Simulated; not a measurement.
All numbers below come from DFT PBE, scalar-relativistic, plane waves, PAW. All cells share a 420 eV cutoff and Γ-centred k meshes spaced at most about 0.3 Å⁻¹ (about 0.25 or finer for metals, 2π included). No spin polarisation.

All energies are static (0 K, no zero-point motion).

Two forms of SnO were relaxed alike.

A.

```yaml
crystal:
  lattice:
    - [3.42437, 0.00000, 0.00000]
    - [-1.71219, 2.96559, 0.00000]
    - [0.00000, 0.00000, 6.38239]
  atoms:
    - { symbol: Sn, position: [0.33333, 0.66667, 0.25000] }
    - { symbol: Sn, position: [0.66667, 0.33333, 0.75000] }
    - { symbol: O, position: [0.00000, 0.00000, 0.00000] }
    - { symbol: O, position: [0.00000, 0.00000, 0.50000] }
```

B.

```yaml
crystal:
  lattice:
    - [3.36038, 0.00000, 0.00000]
    - [-1.68019, 2.91018, 0.00000]
    - [0.00000, 0.00000, 9.21605]
  atoms:
    - { symbol: Sn, position: [0.33333, 0.66667, 0.38013] }
    - { symbol: Sn, position: [0.66667, 0.33333, 0.88013] }
    - { symbol: O, position: [0.33333, 0.66667, 0.99300] }
    - { symbol: O, position: [0.66667, 0.33333, 0.49300] }
```

Task: Which would you expect to be lower, and how large is the difference?

Result: B is lower, by 178 meV/atom. A has the anti-nickel arsenide type, space group P6_3/mmc (No. 194), 16.2 Å³/atom and no gap on its mesh; B has space group P6_3mc (No. 186), 22.5 Å³/atom and a gap of 1.49 eV. Counting O atoms around Sn (those within 1.25 times the shortest such distance or 1.15 times the sum of covalent radii, 1.27 where that leaves under three; the shortest distance is added where it exceeds 1.18 times the sum of covalent radii), A has Sn 6 from 2.5 Å and B has Sn 3. Both come from invented guesses. The lowest form computed isn't among them: it has the litharge type, space group P4/nmm (No. 129), 19.0 Å³/atom, is reached from a cell as deposited in COD and lies 0.31 eV/atom below the best shown.

No dispersion correction is applied, so the spacing and binding between layers, chains or molecules are poorly described (P6_3mc), and this can change margins and order among such cells. Kohn–Sham gaps at this level usually fall short of measured ones. The zero gap of P6_3/mmc may come from the functional, which often closes small gaps. Cells relaxed within their symmetry can be saddle points. Some structure types and database cells were kept out of the candidates from the start, so a known form may be missing.
